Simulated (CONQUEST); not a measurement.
# NbAl3 under changes of volume

One of the cells (15.774 Å³/atom); the others are scaled copies at fixed shape and fractional positions:

```
Nb Al
1.0
     3.83397    0.00000    0.00000
     0.00000    3.83397    0.00000
     0.00000    0.00000    8.58490
Nb Al
2 6
Direct
  0.00000 0.00000 0.00000
  0.50000 0.50000 0.50000
  0.00000 0.50000 0.75000
  0.50000 0.00000 0.25000
  0.00000 0.50000 0.25000
  0.50000 0.00000 0.75000
  0.00000 0.00000 0.50000
  0.50000 0.50000 0.00000
```

The cell comes from a database or a generator and needn't be the stable form of this composition.

```yaml
Program: CONQUEST 1.3
Functional: PBE
Potentials_or_basis: PseudoDojo NC PBE, DZP, grid of 36 × 36 × 80 points
k_mesh: 7 × 7 × 3
Occupations: fermi-dirac, width 0.05 eV
Spin: no spin polarisation
```

| volume (Å³/atom) | energy over the lowest point (meV/atom) | pressure (GPa) |
| --- | --- | --- |
| 14.828 | 38.87 | 11.1 |
| 15.143 | 20.26 | 7.8 |
| 15.459 | 8.30 | 4.7 |
| 15.774 | ? | ? |
| 16.089 | 0.00 | 0.0 |
| 16.405 | 2.59 | -2.6 |
| 16.720 | 9.88 | -4.7 |

Question: What does the run at 15.774 Å³/atom give?

Answer: Energy over the lowest point 1.73 meV/atom; pressure 2.0 GPa.

Worked out: A Birch-Murnaghan fit of order 3 (a polynomial in V^(-2/3)) to the other rows has its minimum at 16.04 Å³/atom with B0 = V·E''(V) = 119 GPa and B' = 4.1 at fixed shape and positions, which overstates the stiffness. It gives 1.52 meV/atom at 15.774 Å³/atom, against the run's 1.73, and -dE/dV = 2.1 GPa, against 2.0.

Energies are extrapolated to zero smearing.

Caveats: the basis of atomic orbitals isn't converged, which shifts pressures, moduli and gaps.

Run times: 7 timed runs behind this (PBE equation of state) needed 1.7 to 2 min of wall time each (median 1.9 min), on one thread of Intel Xeon Platinum 8488C (Sapphire Rapids). Launch command: `OMP_NUM_THREADS=1 Conquest`. The hosts were shared with other jobs.
